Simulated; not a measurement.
Relaxed structure of ZrCl4 on the (100) surface of Si, its top face paired into buckled dimers, its bottom face closed with Cl, one molecule per 58.8 Å² (the molecule's atoms stand last):

```xyz
33
Lattice="7.6672 0.0000 0.0000 0.0000 7.6672 0.0000 0.0000 0.0000 29.6444" Properties=species:S:1:pos:R:3 pbc="T T T"
Si    3.1168    1.9168    9.9270
Si    3.1168    5.7504    9.9270
Si    0.7168    1.9168    9.9270
Si    0.7168    5.7504    9.9270
Si    3.8336    3.8336   11.2824
Si    3.8336    0.0000   11.2824
Si    0.0000    3.8336   11.2824
Si    0.0000    0.0000   11.2824
Si    5.7498    3.8380   12.5437
Si    5.7466    0.0003   12.5135
Si    1.9251    3.8328   12.7247
Si    1.9178   -0.0036   12.7414
Si    5.7711    5.7667   13.8569
Si    5.8120    1.9068   13.8438
Si    1.9083    5.7384   14.1194
Si    1.9021    1.9236   14.1130
Si   -0.0961    5.7086   15.3453
Si   -0.0828    1.9487   15.3853
Si    3.9127    5.7896   15.3733
Si    3.9341    1.9151   15.3010
Si    7.1080   -0.0255   16.5750
Si    7.1393    3.8377   16.7320
Si    4.7554    0.0420   16.4188
Si    4.9213    3.8427   16.1422
Cl    3.8498    1.9117    7.9979
Cl    3.8592    5.7511    8.0019
Cl   -0.0215    1.9196    8.0005
Cl   -0.0149    5.7526    7.9973
Zr    6.8951   -0.5757   19.2705
Cl    5.6787   -2.4118   20.0940
Cl    9.0654   -1.4458   19.2429
Cl    7.0554    1.3564   20.5580
Cl    4.3077    0.2831   18.5337
```

Method: DFT PBE+D3(BJ), scalar-relativistic, plane waves, PAW. Settings: cutoff 420 eV, Γ-centred mesh 2×2×1 on the computed 33-atom cell, Gaussian smearing of 0.05 eV; no spin polarisation. A dipole correction removes the field between periodic images along c.

The slab and the molecular layer are also computed alone at these places. These parts run without spin polarisation, which overstates interaction and deformation alike where bonds are broken.

**Question.** How does the adsorption energy per molecule split into interaction and deformation?

**Answer.** E_ads = -1.572 eV: interaction of the rigid parts -3.566 eV, deformation of the slab +0.217 eV, deformation of the molecule with its lateral interactions +1.777 eV.

**Question.** How much charge moves across the plane at z = 17.63 Å, midway between slab and molecule?

**Answer.** About 0.05 electrons a cell move up to the molecule; half the integral of |Δρ| is 1.12 e.

**Question.** How does the density difference (whole less rigid parts, positive where electrons gather), summed over the plane, run along c?

**Answer.**
| z (Å) | Δρ (e/Å) |
| --- | --- |
| 6.08 | 0.000 |
| 6.37 | 0.000 |
| 6.52 | 0.000 |
| 6.82 | 0.000 |
| 7.11 | 0.000 |
| 7.26 | 0.000 |
| 7.56 | 0.002 |
| 7.86 | 0.004 |
| 8.00 | 0.004 |
| 8.30 | 0.001 |
| 8.60 | -0.001 |
| 8.75 | -0.002 |
| 9.04 | -0.004 |
| 9.19 | -0.005 |
| 9.49 | -0.007 |
| 9.78 | -0.005 |
| 9.93 | -0.002 |
| 10.23 | 0.006 |
| 10.52 | 0.013 |
| 10.67 | 0.017 |
| 10.97 | 0.022 |
| 11.26 | 0.014 |
| 11.41 | 0.006 |
| 11.71 | -0.008 |
| 12.01 | -0.015 |
| 12.15 | -0.016 |
| 12.45 | -0.014 |
| 12.75 | -0.007 |
| 12.90 | -0.002 |
| 13.19 | 0.012 |
| 13.49 | 0.033 |
| 13.64 | 0.040 |
| 13.93 | 0.038 |
| 14.23 | 0.015 |
| 14.38 | -0.001 |
| 14.67 | -0.040 |
| 14.82 | -0.061 |
| 15.12 | -0.079 |
| 15.42 | -0.032 |
| 15.56 | 0.014 |
| 15.86 | 0.106 |
| 16.16 | 0.091 |
| 16.30 | 0.018 |
| 16.60 | -0.202 |
| 16.90 | -0.273 |
| 17.05 | -0.179 |
| 17.34 | 0.136 |
| 17.64 | 0.321 |
| 17.79 | 0.306 |
| 18.08 | 0.129 |
| 18.38 | 0.018 |
| 18.53 | -0.044 |
| 18.82 | -0.210 |
| 19.12 | -0.115 |
| 19.27 | -0.115 |
| 19.57 | -0.162 |
| 19.86 | -0.005 |
| 20.01 | 0.058 |
| 20.31 | 0.067 |
| 20.45 | 0.057 |
| 20.75 | 0.039 |
| 21.05 | 0.033 |
| 21.20 | 0.029 |
| 21.49 | 0.020 |
| 21.79 | 0.012 |
| 21.94 | 0.008 |
| 22.23 | 0.004 |
| 22.53 | 0.002 |
| 22.68 | 0.001 |
| 22.97 | 0.001 |

An atom lies near a switch of its D3 coefficient C6 between reference coordination numbers, so the dispersion energy changes steeply there and can make or shift the minimum.

Wall-clock times, where recorded: PBE+D3(BJ) cell relaxation (2 atoms), 4.2 s on 2 threads; PBE+D3(BJ) single point (3 runs, 5 to 33 atoms), 2.6 to 12 s each on 4 threads; PBE+D3(BJ) relaxation (4 runs, 5 to 33 atoms), 20 s to 8.4 min each on 4 threads. They ran on AMD EPYC 7R43 (Zen 3) or Intel Xeon 6975P-C (Granite Rapids). Launch command of the longest: `dft run input.yaml --threads 4 --pin off --max-ram 10240MiB --backend cpu --events-out ev --progress --plain --runs-dir out`. The times give a sense of scale, and aren't a controlled comparison. The hosts were shared, so the times are rough. The program was a development build.
